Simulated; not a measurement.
## VRu under changes of volume

One of the cells (13.365 Å³/atom); the others are scaled copies at fixed shape and fractional positions:

```
Ru V
1.0
     2.99000    0.00000    0.00000
     0.00000    2.99000    0.00000
     0.00000    0.00000    2.99000
Ru V
1 1
Cartesian
  0.0000 0.0000 0.0000
  1.4950 1.4950 1.4950
```

| Quantity | Value |
| --- | --- |
| Program | unnamed code |
| Functional | PBE |
| Potentials or basis | built-in PAW |
| Cutoff | 420 eV (not typed: the program's choice for these potentials) |
| k mesh | 9 × 9 × 9 |
| Occupations | fermi-dirac, width 0.05 eV |
| Spin | collinear spin, ferromagnetic start |
| Starting moments | [1.0, 2.0] μB |

| volume (Å³/atom) | energy over the lowest point (meV/atom) | pressure (GPa) | moment (μB per cell) |
| --- | --- | --- | --- |
| 12.564 | 69.50 | 23.0 | 0.18 |
| 12.831 | ? | ? | ? |
| 13.098 | 15.46 | 10.0 | 0.41 |
| 13.365 | 3.44 | 4.5 | 0.50 |
| 13.633 | 0.00 | -0.4 | 0.59 |
| 13.900 | 4.19 | -4.8 | 0.65 |
| 14.167 | 15.47 | -8.8 | 0.69 |

Question: What does the run at 12.831 Å³/atom give?

Answer: Energy over the lowest point 37.14 meV/atom; pressure 16.1 GPa; moment 0.29 μB per cell.

Worked out: A Birch-Murnaghan fit of order 3 (a polynomial in V^(-2/3)) to the other rows has its minimum at 13.61 Å³/atom with B0 = V·E''(V) = 238 GPa and B' = 4.5. It gives 37.14 meV/atom at 12.831 Å³/atom, against the run's 37.14, and -dE/dV = 16.1 GPa, against 16.1. A parabola through the other rows of the moment, of slope 0.437 μB per Å³/atom there, gives 0.30 μB, against the run's 0.29.

Energies are extrapolated to zero smearing.

Caveats: the starting moments weren't kept (some runs).

Time and hardware: 7 timed runs behind this (PBE single point; inputs of 2 atoms) needed 3.6 to 8.6 s of wall time each (median 6.8 s), on 2 threads of Intel Xeon at 2.7 GHz. Launch command: `dft run input.yaml --threads 2 --pin off --max-ram 5120MiB --backend cpu --events-out ev --progress --plain --runs-dir out`. The hosts were shared, and the program was a development build.
